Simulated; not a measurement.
Runs of the program on InTe. Symmetry: Fm-3m, No. 225, cubic system. Conventional cell: a = 6.160 Å, b = 6.160 Å, c = 6.160 Å, α = 90.00°, β = 90.00°, γ = 90.00°. Te (site symmetry m-3m) has 6 In at 3.08 Å as nearest neighbours. In (site symmetry m-3m) is surrounded by 6 Te at 3.08 Å.

| task | level | potentials or basis | cell | k mesh | cutoff (eV) | points for each segment of the path | atoms under strain | gap on the mesh (eV) | pressure (GPa) | V0 of scaled cells (Å³/atom) | relaxed volume (Å³/atom) | B0 (GPa) |
| --- | --- | --- | --- | --- | --- | --- | --- | --- | --- | --- | --- | --- |
| equation of state | LDA | PseudoDojo LDA | as given | 8 × 8 × 8 | 1120 | - | - | - | - | 28.40 | - | (b) |
| relaxation of cell and atoms | BLYP+D4 | built-in PAW | relaxed | 8 × 8 × 8 | 420 | - | - | - | 0.0 | - | 30.85 | - |
| band structure | PBE | NC | as given | 8 × 8 × 8 | 1120 | 14 | - | none | 3.0 | - | - | - |
| single point | PBE | built-in PAW | as given | 8 × 8 × 8 | 600 | - | - | none | 3.0 | - | - | - |
| equation of state | PBEsol+D3(BJ) | built-in PAW | as given | 8 × 8 × 8 | 420 | - | - | - | - | 28.03 | - | (a) |
| elastic constants | LDA | built-in PAW | as given | 6 × 6 × 6 | 420 | - | relaxed | none | -1.4 | - | - | - |
| relaxation of cell and atoms | revPBE+D3(BJ) | built-in PAW | relaxed | 8 × 8 × 8 | 420 | - | - | - | 0.0 | - | 29.22 | - |

Alike in all rows: no spin polarisation; smearing fermi-dirac 0.05 eV.

Q: Estimate the missing entries.

A: (a) 55; (b) 52.

Caveats: the PAW data sets come from PBE, with cores solved anew for the run's functional, which leaves a small shift of forces and pressure (some runs); the plane-wave basis is chosen anew once the cell has moved, so the energies of steps on either side of that aren't comparable (some runs); spin-orbit coupling is left out, which moves the levels of the heavy elements (some runs); the elastic tensor has a negative eigenvalue, so either the cell is unstable as it stands or the mesh is too thin (some runs).

A k mesh can miss the band edges, and the runs leave out spin-orbit coupling on In, Te.

A gap of «none» marks a metal or a gap under the smearing width.

Wall time of the runs with 2 atoms in the input: PBE single point, 1.9 s; revPBE+D3(BJ) cell relaxation, 2.2 s; BLYP+D4 cell relaxation, 5 s; LDA elastic-constant run, 6 s; PBEsol+D3(BJ) equation of state, 9.3 s; PBE band structure, 20 s; LDA equation of state, 23 s. They ran on 2 threads of Arm Neoverse V1. This isn't a like-for-like benchmark. The hosts were shared, so the times are rough. The program was a development build.
